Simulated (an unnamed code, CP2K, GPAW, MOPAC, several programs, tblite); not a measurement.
# What each method gives for ZnCl2 (P4_2/nmc)

A 6-atom cell of ZnCl2 started from a crystallographic database, relaxed with r2SCAN+rVV10 in the unnamed code, was computed with several methods. Space group P4_2/nmc (No. 137), tetragonal; a = 3.657 Å, c = 10.575 Å in the conventional setting, 23.58 Å³ an atom. Zn has 4 Cl at 2.27 Å; Cl has 2 Zn at 2.27 Å. The values are computed, spin-unpolarised, and not measurements.

```cif
data_structure
_symmetry_space_group_name_H-M 'P 1'
_symmetry_Int_Tables_number 1
_cell_length_a 3.6574
_cell_length_b 3.6574
_cell_length_c 10.5753
_cell_angle_alpha 90.000
_cell_angle_beta 90.000
_cell_angle_gamma 90.000
_cell_volume 141.46
loop_
_atom_site_label
_atom_site_type_symbol
_atom_site_fract_x
_atom_site_fract_y
_atom_site_fract_z
_atom_site_occupancy
Zn1 Zn 0.00000 0.00000 0.00000 1
Zn2 Zn 0.50000 0.50000 0.50000 1
Cl1 Cl 0.00000 0.50000 0.12769 1
Cl2 Cl 0.00000 0.50000 0.62769 1
Cl3 Cl 0.50000 0.00000 0.37231 1
Cl4 Cl 0.50000 0.00000 0.87231 1
```

Gaps and times are for a single point on this cell; volume and bulk modulus come from each method's own relaxation or energy curve at fixed shape, which is too stiff where a cell has free coordinates or axes. Times are rough, from shared hosts (Arm Neoverse V1), and each method has its own mesh and cell size. A double dagger marks a value from a curve with shape and coordinates held. A star marks a curve whose lowest point is an end point. PM6 (MOPAC), PM7 (MOPAC), GFN1-xTB (tblite), GFN2-xTB (tblite) treat a cluster of cells at its zone centre, which samples few k points: where these miss a band edge, the gap comes out too large for that reason alone. Gaps from k meshes are read at a limited set of points (mesh, symmetry points, PBE's band edges), so each method's own least gap may be somewhat smaller. xTB and the PM methods were fitted mostly to molecules, and can miss a solid's gap by electronvolts. Minimal bases can be far off for gaps. Curves at held shape can't give the bulk modulus of a layered or molecular crystal, so none is listed. GLLB-SC's gap includes the derivative discontinuity. d marks a direct gap, i an indirect one (no mark: not told apart), a dash a value that wasn't computed or didn't pass its checks.

| method | kind | gap (eV) | own volume (Å³/atom) | bulk modulus (GPa) | atoms computed | processor time |
| --- | --- | --- | --- | --- | --- | --- |
| light PBE (260 eV, its own mesh) | light plane-wave | 3.91 d | – | – | 6 | 2.6 s |
| GFN1-xTB (tblite) | tight binding | 4.25 | 23.36‡ | – | 54 | – |
| GFN2-xTB (tblite) | tight binding | 4.63 | 23.20‡ | – | 54 | – |
| PM7 (MOPAC) | semi-empirical | 7.44 | 21.08*‡ | – | 54 | – |
| PM6 (MOPAC) | semi-empirical | 6.19 | – | – | 54 | – |
| PBE/SZV (CP2K) | small basis | 4.27 d | – | – | 6 | – |
| PBE | semilocal | 3.87 d | – | – | 6 | 15 s |
| PBE/DZVP (CP2K) | small basis | 3.87 d | 25.00‡ | – | 6 | – |
| r2SCAN | semilocal | 4.48 d | – | – | 6 | 39 s |
| GLLB-SC (GPAW) | model potential | 6.46 | – | – | 6 | – |

Against r2SCAN (4.48 eV) the nearest gap at the points sampled is that of GFN2-xTB (tblite) (+0.15 eV) and the farthest that of PM7 (MOPAC) (+2.96 eV). r2SCAN is only a yardstick of convenience: semilocal gaps usually lie below measured ones, which GLLB-SC and hybrids aim to mend.
